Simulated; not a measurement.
**CaH₂Pd: distorted cells**

Theory: DFT PBEsol, scalar-relativistic, plane waves, PAW.

Plane waves to 420 eV, a k mesh through Γ of 12×12×12 on the computed 4-atom cell and Gaussian smearing (0.10 eV); no spin polarisation.

Reference cell:

```yaml
crystal:
  lattice:
    - [3.73065, 0.00000, 0.00000]
    - [0.00000, 3.73065, 0.00000]
    - [0.00000, 0.00000, 3.45239]
  atoms:
    - { symbol: Ca, position: [0.50000, 0.50000, 0.50000] }
    - { symbol: H, position: [0.50000, 0.00000, 0.00000] }
    - { symbol: H, position: [0.00000, 0.50000, 0.00000] }
    - { symbol: Pd, position: [0.00000, 0.00000, 0.00000] }
```

Each variant moves atoms of this cell by the vectors given, if any (Å), and then applies a symmetric strain (tensor components, Cartesian axes). The reference cell isn't relaxed at this level. Energies are per atom at zero smearing, counted from the lowest variant. Pressure is positive in compression.

1. strain (xx yy zz yz xz xy, %) -5.64 -5.64 3.36 0.00 0.00 0.00
2. strain (xx yy zz yz xz xy, %) 6.46 6.46 -2.54 0.00 0.00 0.00
3. strain (xx yy zz yz xz xy, %) -0.84 -0.84 5.16 0.00 0.00 0.00

| result | ΔE (meV/atom) | P (GPa) |
| --- | --- | --- |
| A | 71.9 | -9.93 |
| B | 19.1 | 7.84 |
| C | 0.0 | -3.55 |

Q: Which variant gave which result?

A: A is 2, B is 1, C is 3. The pressure falls as the cell grows: from the smallest volume to the largest the variants are 1, 3, 2.

Cost: 3 timed runs behind this (PBEsol single point; inputs of 4 atoms) took 3.7 to 5.6 s of wall time each, on one thread (processor not recorded). The program was a development build.
